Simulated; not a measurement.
# SiO2: energy along a strain

SiO2, P3_121, a = 5.020 Å, c = 5.509 Å. The program: PBE, PAW, 420 eV, Γ-centred 6×6×4 mesh on 9 atoms, Gaussian smearing 0.05 eV; no spin polarisation. Cell vectors (Å): 5.020 0.000 0.000; -2.510 4.348 0.000; 0.000 0.000 5.509. The cell is strained by x per cent times the pattern (0 1 0 0 0 0) in the order xx yy zz yz xz xy (engineering shears), with fractional coordinates held. y is the free energy over the start, V0 = 13.359 Å³/atom. Points with a strain past 8.5 % were computed too (3) and aren't used here.

| x (%) | y (meV/atom) |
| --- | --- |
| -7.50 | 82.18 |
| -5.00 | 35.18 |
| -2.50 | 8.51 |
| 0.00 | 0.00 |
| 2.50 | 7.74 |
| 5.00 | 29.87 |
| 7.50 | ? |

Problem. Fit y = c2 x² + c3 x³ to the other rows, get the stiffness along the pattern, and predict the missing energy.

Solution. Least squares on the rows shown. y = 1.3010 x² − 0.021321 x³. The clamped-ion stiffness p·C·p = 2 × 13.01 eV × 160.2 / 13.359 Å³ = 312 GPa, which is C22 in these axes. At x = 7.50 the fit asked for gives 64.19 meV/atom. The run gave 64.78 meV/atom, so the fit is 0.59 meV/atom too low, 0.72 % of the span of the series, against an rms of 0.03 meV/atom on the fitted rows. The row lies outside the fitted range. With a term in x⁴ added, a fit to the same known rows predicts 64.22 meV/atom, no real gain.

Run times: 10 of the runs behind this (PBE single point; inputs of 9 atoms) took 3.4 to 7.6 s of wall time each (median 3.8 s), on 2 threads of Intel Xeon 6975P-C (Granite Rapids) or Intel Xeon at 2.5 GHz (Skylake/Cascade Lake). The hosts were shared, so the times are rough. The program was a development build.
